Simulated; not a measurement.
# AlH3: gradients and densities at the nuclei, part 3 of 3

Aim: the electric field gradients, contact densities and, where there is spin, contact fields at the nuclei of AlH3, and how far they depend on positions and on the level of theory. The cell is a structure deposited in the COD. Planned: a single point, then a relaxation, then r2SCAN.

DFT, PBE, plane-wave PAW, default files, scalar-relativistic, as far as a step names no other. The steps go on from the part before.

## (4) Functional r2SCAN at the relaxed positions

File input.yaml:

```yaml
crystal:
  lattice:
    - [5.38062, 0.0, 0.0]
    - [0.0, 7.35553, 0.0]
    - [0.0, 0.0, 5.77509]
  atoms:
    - { symbol: Al, position: [0.0, 0.0, 0.5] }
    - { symbol: Al, position: [0.5, 0.5, 0.0] }
    - { symbol: Al, position: [0.788907122, 0.0864835467, 0.0] }
    - { symbol: Al, position: [0.211092878, 0.9135164533, 0.0] }
    - { symbol: Al, position: [0.288907122, 0.4135164533, 0.5] }
    - { symbol: Al, position: [0.711092878, 0.5864835467, 0.5] }
    - { symbol: H, position: [0.0, 0.5, 0.5] }
    - { symbol: H, position: [0.5, 0.0, 0.0] }
    - { symbol: H, position: [0.7965577304, 0.0861065767, 0.2987781935] }
    - { symbol: H, position: [0.2034422696, 0.9138934233, 0.2987781935] }
    - { symbol: H, position: [0.2965577304, 0.4138934233, 0.2012218065] }
    - { symbol: H, position: [0.7034422696, 0.5861065767, 0.2012218065] }
    - { symbol: H, position: [0.2034422696, 0.9138934233, 0.7012218065] }
    - { symbol: H, position: [0.7965577304, 0.0861065767, 0.7012218065] }
    - { symbol: H, position: [0.7034422696, 0.5861065767, 0.7987781935] }
    - { symbol: H, position: [0.2965577304, 0.4138934233, 0.7987781935] }
    - { symbol: H, position: [0.100906378, 0.1393944469, 0.0] }
    - { symbol: H, position: [0.899093622, 0.8606055531, 0.0] }
    - { symbol: H, position: [0.600906378, 0.3606055531, 0.5] }
    - { symbol: H, position: [0.399093622, 0.6393944469, 0.5] }
    - { symbol: H, position: [0.6787372792, 0.3024919061, 0.0] }
    - { symbol: H, position: [0.3212627208, 0.6975080939, 0.0] }
    - { symbol: H, position: [0.1787372792, 0.1975080939, 0.5] }
    - { symbol: H, position: [0.8212627208, 0.8024919061, 0.5] }
kpoints:
  mp_grid: { grid: [5, 4, 5] }
scf:
  occupations: { method: fermi_dirac, width: 0.02 }
hamiltonian:
  xc: r2scan
  pseudopotentials: { kind: paw }
output:
  forces: true
  stress: true
  populations: true
  efg:
    quadrupole_moments_barn: { Al: 0.1466, H: 0.00285783 }
    contact_densities: true
```

Run with:

```sh
$ dft run input.yaml --threads 1 --pin off --max-ram 2560MiB --backend cpu --events-out ev --progress --plain --runs-dir out
```

What it wrote:

```text
Warning: RAYON_NUM_THREADS=1 ignored (pool sized by the plan → 1); use --threads N
Engine: dft, x86_64-unknown-linux-gnu
Pseudopotentials: kind: paw
Pseudopotential: Al, paw, valence charge 3, recommended cutoff 500 eV (meta_gga), Al.paw
Pseudopotential: H, paw, valence charge 1, recommended cutoff 500 eV (meta_gga), H.paw
Functional definition: r2SCAN
  parameter k0 = 0.174
  parameter k1 = 0.065
  parameter a1 = 4.9479
  exchange = r2scan_x(k0 = k0, k1 = k1, a1 = a1)
  correlation = r2scan_c
Crystal: 24 atoms, lattice volume = 228.563 Å³
Basis set: ecut = 500 eV, 5805 PW (Γ), exchange–correlation on 160×216×180 points (64 copies of the dense FFT grid, shifted against one another)
Bands: 42, of which v1, the nominal top of the filled ones, is band 18 counted from 1 (17 counted from 0)
Symmetry: 8 space group operations
Space group: Pnnm (ITA 58), of the structure as read, at distance tolerance 6.1e-5 Å
k-points: 27 of 100
Non-local potential: Al, projectors of the file, l = 0: 2, l = 1: 2, l = 2: 1
Non-local potential: H, projectors of the file, l = 0: 2, l = 1: 1
PAW form: soft (Blöchl's): semilocal exchange-correlation on the pseudo side does not see the compensation charge
PAW frozen core: Al, regenerated for the run's functional (the file was generated under x = pbe(κ = 0.804, μ = 0.2195149727645171), c = pbe(β = 0.06672455060314922))
PAW one-centre angular grid: Al, 302 points (default); XC on 160 Gauss nodes
PAW one-centre angular grid: H, 302 points (default); XC on 160 Gauss nodes
Initial density: superposition of atomic densities (neutral atoms: chi_scale 0, normalization atom), corrected by the library's trained network
Initial wavefunctions: pseudopotential atomic-orbital guess
Functional: x = r2scan, c = r2scan; τ floored in thin density (d = 2e-4 eV/Å³)
SCF iter   1: F=—  HF=-3530.723714 eV  |F-HF|=—  |Δ(HF+E_count)|=         —  Δρ=3.99e-3  dr2=3.66e-2  dr2_τ=9.70e-2  ethr=1.77e-3  ⟨swp⟩=6.2  Hψ=5884  notcnv=0  defer=233
preconditioner: auto → Resta (q_TF=auto, 2.005 Å⁻¹)  ε∞=2.6  [insulator: Δε(μ)=3.742 eV  Ē_g=11.740 eV  σ=0.020 eV  W_gap=1.00  n_scr=28 (ndim 8)  ℏωp=14.7 eV  f_vac=0.005  D(μ)=0.00/eV (n_scr^D=0)  ε∞_Penn≈2.6]
SCF iter   2: F=—  HF=-3530.763783 eV  |F-HF|=—  |Δ(HF+E_count)|=   4.01e-2  Δρ=3.37e-3  dr2=2.31e-2  dr2_τ=1.97e-4  ethr=1.02e-4  ⟨swp⟩=2.8  Hψ=2094  notcnv=0  defer=467
SCF iter   3: F=—  HF=-3530.765275 eV  |F-HF|=—  |Δ(HF+E_count)|=   1.49e-3  Δρ=7.82e-4  dr2=8.70e-4  dr2_τ=5.79e-5  ethr=6.42e-5  ⟨swp⟩=2.0  Hψ=1332  notcnv=0  defer=467
SCF iter   4: F=—  HF=-3530.765647 eV  |F-HF|=—  |Δ(HF+E_count)|=   3.72e-4  Δρ=2.94e-4  dr2=1.19e-4  dr2_τ=4.65e-6  ethr=2.42e-6  ⟨swp⟩=2.9  Hψ=1190  notcnv=0  defer=467
SCF iter   5: F=—  HF=-3530.765674 eV  |F-HF|=—  |Δ(HF+E_count)|=   2.64e-5  Δρ=2.69e-5  dr2=1.57e-6  dr2_τ=3.10e-8  ethr=3.30e-7  ⟨swp⟩=2.8  Hψ=1120  notcnv=0  defer=467
SCF iter   6: F=—  HF=-3530.765679 eV  |F-HF|=—  |Δ(HF+E_count)|=   5.46e-6  Δρ=3.99e-6  dr2=4.18e-8  dr2_τ=9.44e-10  ethr=2.78e-10  ⟨swp⟩=12.6  Hψ=7839  notcnv=0
SCF iter   7: F=-3530.765679 eV  HF=-3530.765679 eV  |F-HF|=1.26e-9  |Δ(HF+E_count)|=   4.52e-8  Δρ=6.70e-7  dr2=1.22e-9  dr2_τ=2.55e-11  ethr=1.16e-10  ⟨swp⟩=2.0  Hψ=2816  notcnv=0
SCF 1 converged in 7 iterations: F = -3530.765679 eV  dr2 = 1.22e-9
SCF converged after 7 iterations
Free energy (F): -3530.765679 eV
Harris-Foulkes:  -3530.765679 eV  (|F-HF|=1.26e-9)
Internal energy: -3530.765679 eV  (E = F + TS)
E sigma→0 (E₀):  -3530.765679 eV
Fermi energy:    2.223298 eV
--- Per-component energies (eV) ---
  E_band       = -117.719947
  E_kinetic    = 402.929100
  E_local      = -388.904754  (includes V_loc(G=0)·N_el)
  E_nonlocal   = 81.675505
  E_hartree    = 111.564332
  E_xc         = -389.309105
  E_vxc        = -421.078957  (∫ρ·V_xc dr)
  E_paw        = -2848.413715  (= ΣΔE_a)
  E_vpaw       = -33.279643  (= ΣTr[D̂ρ^β])
  E_aug_tail   = -0.008533  (compensation charges beyond the density's cutoff)
  E_vtau       = 17.818714  (kinetic-family band-sum trace: ∫τ·v_τ [+ j·A + Jᵃ·Aᵃ] dr)
  E_ewald      = -499.937861
  E_core_change = -0.360648  (= ΣΔE_core)
  E_smearing   = -0.000000  (= −TS)
  E_closure    = -0.000000  (closes the sum)
  Σ components = -3530.765679   (vs F -3530.765679, Δ=0.00e0)
--- Forces (eV/Å), atoms counted from 1 ---
  atom   1  Al     0.00000000    -0.00000000     0.00000000
  atom   2  Al     0.00000000     0.00000000     0.00000000
  atom   3  Al    -0.03342705    -0.00473264     0.00000000
  atom   4  Al     0.03342705     0.00473264     0.00000000
  atom   5  Al    -0.03342705     0.00473264     0.00000000
  atom   6  Al     0.03342705    -0.00473264     0.00000000
  atom   7  H      0.00000000     0.00000000     0.00000000
  atom   8  H      0.00000000     0.00000000     0.00000000
  atom   9  H      0.06303672    -0.03288465    -0.01982965
  atom  10  H     -0.06303672     0.03288465    -0.01982965
  atom  11  H      0.06303672     0.03288465     0.01982965
  atom  12  H     -0.06303672    -0.03288465     0.01982965
  atom  13  H     -0.06303672     0.03288465     0.01982965
  atom  14  H      0.06303672    -0.03288465     0.01982965
  atom  15  H     -0.06303672    -0.03288465    -0.01982965
  atom  16  H      0.06303672     0.03288465    -0.01982965
  atom  17  H     -0.06738034    -0.12605705     0.00000000
  atom  18  H      0.06738034     0.12605705     0.00000000
  atom  19  H     -0.06738034     0.12605705     0.00000000
  atom  20  H      0.06738034    -0.12605705     0.00000000
  atom  21  H     -0.02053454     0.00033840     0.00000000
  atom  22  H      0.02053454    -0.00033840     0.00000000
  atom  23  H     -0.02053454    -0.00033840     0.00000000
  atom  24  H      0.02053454     0.00033840     0.00000000
  max |Σ_I F_I| component: 1.04e-17 eV/Å
--- Stress (GPa, compression-positive) ---
       -0.632102       0.000000       0.000000
        0.000000      -0.679250       0.000000
        0.000000       0.000000      -0.878055
  P = ⅓ Tr σ = -0.7298 GPa (-7.298 kbar)
--- PAW observables at the nuclei: V_zz in 10²¹ V/m², potentials from the cell's mean, atoms counted from 1 ---
  atom   1  Al V_zz =    +0.980488   η = 0.0350   by run symmetry: allowed   C_q = +3.4756 MHz
            electrostatic potential = -1221.738633 V   contact ρ = 10063.400538 e/Å³
  atom   2  Al V_zz =    +0.980488   η = 0.0350   by run symmetry: allowed   C_q = +3.4756 MHz
            electrostatic potential = -1221.738633 V   contact ρ = 10063.400538 e/Å³
  atom   3  Al V_zz =    -0.791996   η = 0.5686   by run symmetry: allowed   C_q = -2.8074 MHz
            electrostatic potential = -1222.052399 V   contact ρ = 10063.171965 e/Å³
  atom   4  Al V_zz =    -0.791996   η = 0.5686   by run symmetry: allowed   C_q = -2.8074 MHz
            electrostatic potential = -1222.052399 V   contact ρ = 10063.171965 e/Å³
  atom   5  Al V_zz =    -0.791996   η = 0.5686   by run symmetry: allowed   C_q = -2.8074 MHz
            electrostatic potential = -1222.052399 V   contact ρ = 10063.171965 e/Å³
  atom   6  Al V_zz =    -0.791996   η = 0.5686   by run symmetry: allowed   C_q = -2.8074 MHz
            electrostatic potential = -1222.052399 V   contact ρ = 10063.171965 e/Å³
  atom   7  H  V_zz =    +1.729813   η = 0.0015   by run symmetry: allowed   C_q = +0.1195 MHz
            electrostatic potential = -38.405721 V   contact ρ = 3.220539 e/Å³
  atom   8  H  V_zz =    +1.729813   η = 0.0015   by run symmetry: allowed   C_q = +0.1195 MHz
            electrostatic potential = -38.405721 V   contact ρ = 3.220539 e/Å³
  atom   9  H  V_zz =    +1.185498   η = 0.2244   by run symmetry: allowed   C_q = +0.0819 MHz
            electrostatic potential = -38.305694 V   contact ρ = 3.098616 e/Å³
  atom  10  H  V_zz =    +1.185498   η = 0.2244   by run symmetry: allowed   C_q = +0.0819 MHz
            electrostatic potential = -38.305694 V   contact ρ = 3.098616 e/Å³
  atom  11  H  V_zz =    +1.185498   η = 0.2244   by run symmetry: allowed   C_q = +0.0819 MHz
            electrostatic potential = -38.305694 V   contact ρ = 3.098616 e/Å³
  atom  12  H  V_zz =    +1.185498   η = 0.2244   by run symmetry: allowed   C_q = +0.0819 MHz
            electrostatic potential = -38.305694 V   contact ρ = 3.098616 e/Å³
  atom  13  H  V_zz =    +1.185498   η = 0.2244   by run symmetry: allowed   C_q = +0.0819 MHz
            electrostatic potential = -38.305694 V   contact ρ = 3.098616 e/Å³
  atom  14  H  V_zz =    +1.185498   η = 0.2244   by run symmetry: allowed   C_q = +0.0819 MHz
            electrostatic potential = -38.305694 V   contact ρ = 3.098616 e/Å³
  atom  15  H  V_zz =    +1.185498   η = 0.2244   by run symmetry: allowed   C_q = +0.0819 MHz
            electrostatic potential = -38.305694 V   contact ρ = 3.098616 e/Å³
  atom  16  H  V_zz =    +1.185498   η = 0.2244   by run symmetry: allowed   C_q = +0.0819 MHz
            electrostatic potential = -38.305694 V   contact ρ = 3.098616 e/Å³
  atom  17  H  V_zz =    -0.602242   η = 0.8727   by run symmetry: allowed   C_q = -0.0416 MHz
            electrostatic potential = -38.354509 V   contact ρ = 3.027086 e/Å³
  atom  18  H  V_zz =    -0.602242   η = 0.8727   by run symmetry: allowed   C_q = -0.0416 MHz
            electrostatic potential = -38.354509 V   contact ρ = 3.027086 e/Å³
  atom  19  H  V_zz =    -0.602242   η = 0.8727   by run symmetry: allowed   C_q = -0.0416 MHz
            electrostatic potential = -38.354509 V   contact ρ = 3.027086 e/Å³
  atom  20  H  V_zz =    -0.602242   η = 0.8727   by run symmetry: allowed   C_q = -0.0416 MHz
            electrostatic potential = -38.354509 V   contact ρ = 3.027086 e/Å³
  atom  21  H  V_zz =    +1.495600   η = 0.0220   by run symmetry: allowed   C_q = +0.1033 MHz
            electrostatic potential = -38.415645 V   contact ρ = 3.136028 e/Å³
  atom  22  H  V_zz =    +1.495600   η = 0.0220   by run symmetry: allowed   C_q = +0.1033 MHz
            electrostatic potential = -38.415645 V   contact ρ = 3.136028 e/Å³
  atom  23  H  V_zz =    +1.495600   η = 0.0220   by run symmetry: allowed   C_q = +0.1033 MHz
            electrostatic potential = -38.415645 V   contact ρ = 3.136028 e/Å³
  atom  24  H  V_zz =    +1.495600   η = 0.0220   by run symmetry: allowed   C_q = +0.1033 MHz
            electrostatic potential = -38.415645 V   contact ρ = 3.136028 e/Å³
--- Band table (eV; the first three rows and the last of 27) ---
  k-point 0: bands = ["-8.6776", "-7.3937", "-5.1702", "-5.0759", "-4.5516", "-3.9353", "-3.5348", "-3.3063", "-3.0738", "-2.9479", "-2.5406", "-2.3071", "-1.4428", "-1.4340", "-1.3873", "-1.3469", "-1.0379", "-0.1952", "4.5052", "4.5523", "5.0820", "6.0725", "6.1326", "6.3816", "6.5767", "6.7123", "7.5309", "8.6466", "8.7114", "8.7310", "8.8162", "8.8305", "9.0062", "10.4401", "10.5060", "10.7149", "10.9830", "11.1041", "11.5852", "11.6610", "11.7001", "11.7923"]
  k-point 1: bands = ["-8.5203", "-7.3061", "-5.8943", "-4.9476", "-4.6491", "-4.4542", "-3.4397", "-2.9822", "-2.7506", "-2.5887", "-2.5736", "-2.2243", "-1.8028", "-1.4505", "-1.3513", "-1.2099", "-0.7418", "-0.2316", "4.7385", "4.7894", "4.8594", "5.5015", "6.0112", "6.7827", "6.8208", "7.3221", "7.6672", "8.0672", "8.4807", "8.5870", "8.9985", "9.0100", "9.1274", "9.6594", "10.0746", "10.1433", "10.3823", "11.0858", "11.1793", "11.3423", "11.7062", "12.0654"]
  k-point 2: bands = ["-8.0669", "-7.4502", "-6.2898", "-5.6704", "-4.6058", "-4.3267", "-3.2421", "-3.2180", "-3.0742", "-3.0080", "-1.8379", "-1.5747", "-1.5045", "-1.4629", "-1.1739", "-0.9746", "-0.7481", "-0.4447", "4.4203", "4.7556", "5.6445", "5.7339", "5.8847", "6.6278", "7.0196", "7.4980", "7.5902", "7.6561", "8.0531", "8.5263", "8.5400", "8.8727", "9.4117", "9.7181", "9.8366", "9.9786", "10.2104", "10.4959", "10.8972", "10.9027", "11.8512", "12.1279"]
  k-point 26: bands = ["-7.1991", "-7.1991", "-6.1629", "-6.1629", "-5.5432", "-5.5432", "-3.7253", "-3.7253", "-2.5173", "-2.5173", "-1.9426", "-1.9426", "-1.1049", "-1.1049", "-0.8074", "-0.8074", "-0.0623", "-0.0623", "4.7545", "4.7545", "5.9961", "5.9961", "6.2931", "6.2931", "7.0879", "7.0879", "7.5760", "7.5760", "7.9164", "7.9164", "8.9815", "8.9815", "9.3958", "9.3958", "9.9484", "9.9484", "10.8358", "10.8358", "11.1377", "11.1377", "11.9461", "11.9461"]
--- Löwdin populations: 24 sites ---
  site symbol       q [e]
     0     Al      2.1683
     1     Al      2.1683
     2     Al      2.2185
     3     Al      2.2185
     4     Al      2.2185
     5     Al      2.2185
     6      H      1.2879
     7      H      1.2879
     8      H      1.2373
     9      H      1.2373
    10      H      1.2373
    11      H      1.2373
    12      H      1.2373
    13      H      1.2373
    14      H      1.2373
    15      H      1.2373
    16      H      1.1990
    17      H      1.1990
    18      H      1.1990
    19      H      1.1990
    20      H      1.2727
    21      H      1.2727
    22      H      1.2727
    23      H      1.2727
  spilling = 0.011903 (of n_electrons = 36.000000)
```

Run time: 34 s. Hardware: 1 thread of Intel Xeon 6975P-C (Granite Rapids), shared host; peak memory 0.99 GiB.

State: gap on the mesh 3.90 eV, largest force 0.143 eV/Å, pressure -0.7 GPa.

What changed since step 3 (V_zz in 10²¹ V/m²):

```csv
site,atoms,"V_zz, PBE relaxed","V_zz, r2SCAN","η, PBE relaxed","η, r2SCAN"
Al1,"1, 2",0.95,0.98,0.06,0.03
Al3,"3, 4, 5, …",-0.75,-0.79,0.70,0.57
H7,"7, 8",1.70,1.73,0.00,0.00
H9,"9, 10, 11, …",1.17,1.19,0.23,0.22
H17,"17, 18, 19, …",-0.61,-0.60,0.80,0.87
H21,"21, 22, 23, …",1.48,1.50,0.02,0.02
```

The sizes of the gradients above 0.15 moved by 1.5 % in the median, 5 % at the site that moves most (small gradients counted from 0.15; Al3, -0.75 to -0.79). The cutoff follows the datasets, from 420 to 500 eV.

## (5) Spectra that follow from step 3

²H (I = 1, Q = 2.858 mb) in zero field: pure quadrupole lines, for atoms at rest. Strengths are squared matrix elements for a powder, against the strongest line of the same site.

```csv
site,count,line (MHz),strength
H7,2,0.000,1.00
H7,2,0.088,1.00
H7,2,0.088,1.00
H9,8,0.009,1.00
H9,8,0.056,1.00
H9,8,0.065,1.00
H17,4,0.017,1.00
H17,4,0.023,1.00
H17,4,0.040,1.00
H21,4,0.001,1.00
H21,4,0.076,1.00
H21,4,0.077,1.00
```

## (6) What came out

This closing draws on all 3 parts.

```
                                          quantity                                                                                                                                        value
                                    state (step 3)                                                                          gap on the mesh 3.33 eV, largest force 0.023 eV/Å, pressure 1.2 GPa
                  V_zz by site, step 3 (10²¹ V/m²)                                                                                   Al1 0.95, Al3 -0.75, H7 1.70, H9 1.17, H17 -0.61, H21 1.48
                       largest C_Q in size, step 3                                                                                                                        3.36 MHz, ²⁷Al at Al1
step 3 (ions relaxed at fixed cell) against step 2  28 % in the median, 55 % at the site that moves most (small gradients counted from 0.15; Al3, -1.67 to -0.75), with a change of sign at Al1
         step 4 (functional r2SCAN) against step 3                                1.5 % in the median, 5 % at the site that moves most (small gradients counted from 0.15; Al3, -0.75 to -0.79)
```

Site H7 (2 Al at 1.68 Å, angle 180°) carries the largest gradient. Relaxing moved atoms by up to 0.34 Å and single gradients by up to 55 % in size (gradients over 0.15 counted), so at some sites the starting positions were a poor guide. Between PBE relaxed and r2SCAN the gradients differ by up to 5 % at the worst site (1.5 % in the median). The highest ²H quadrupole line lies at 0.088 MHz, too low for direct NQR; such couplings are read from NMR line shapes.

These are semilocal Kohn-Sham gaps, which aren't the measured quantity. Such gaps usually fall short of the measured ones.
